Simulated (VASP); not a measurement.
Here is a VASP 6.6.1 calculation.

INCAR

```
SYSTEM = HCN
ALGO     = Normal         ! electronic algorithm
EDIFF    = 1E-7           ! SCF threshold, eV
ENCUT    = 520            ! plane-wave cutoff, eV
GGA      = PE             ! functional
ISIF     = 2              ! what is computed and relaxed
ISMEAR   = -1             ! smearing method
LASPH    = .TRUE.         ! aspherical terms in the spheres
LCHARG   = .TRUE.         ! write CHGCAR
LELF     = .TRUE.         ! ELF
LREAL    = .FALSE.        ! projectors in reciprocal space
LVHAR    = .TRUE.       
LWAVE    = .FALSE.        ! write WAVECAR
NBANDS   = 12             ! bands
NELM     = 60             ! most SCF steps
PREC     = Accurate       ! precision mode
SIGMA    = 0.05           ! smearing width, eV
```

KPOINTS

```
k-points
0
G
  8 8 8
  0 0 0
```

POSCAR

```
HCN
1.0
   -2.3160580000      2.3160580000      2.1599010000
    2.3160580000     -2.3160580000      2.1599010000
    2.3160580000      2.3160580000     -2.1599010000
N C H
1 1 1
Direct
    0.2753250000      0.2806140000     -0.0018360000
    0.0031740000      0.0008520000     -0.0025330000
    0.7551220000      0.7625920000      0.0157890000
```

Potentials or basis: VASP PAW PBE potentials, release 64 (N, C, H).

Launch:

```console
$ cat potpaw_PBE.64/N/POTCAR potpaw_PBE.64/C/POTCAR potpaw_PBE.64/H/POTCAR > POTCAR
$ mpirun -np 1 vasp_std > vasp.out
```

**Question.** Predict the band gap on the k mesh.

**Answer.** 6.23 eV, indirect (least direct gap 6.60 eV).

**Question.** Estimate the pressure.

**Answer.** -4.3 GPa.

**Question.** Estimate the largest force.

**Answer.** 3.333 eV/Å.

Forces in eV/Å, atoms in the order of the input:
```
N   -0.144  0.046 -3.292
C    0.308 -0.018  3.319
H   -0.164 -0.028 -0.027
```

Caveat: the standard files for N, O and F lose accuracy on very short bonds. A k mesh can miss the band edges.

Run time: the PBE single point behind this (3 atoms in its input) took 64 s of wall time on one MPI rank of Intel Xeon 6975P-C (Granite Rapids). The host was shared, so the time is rough.
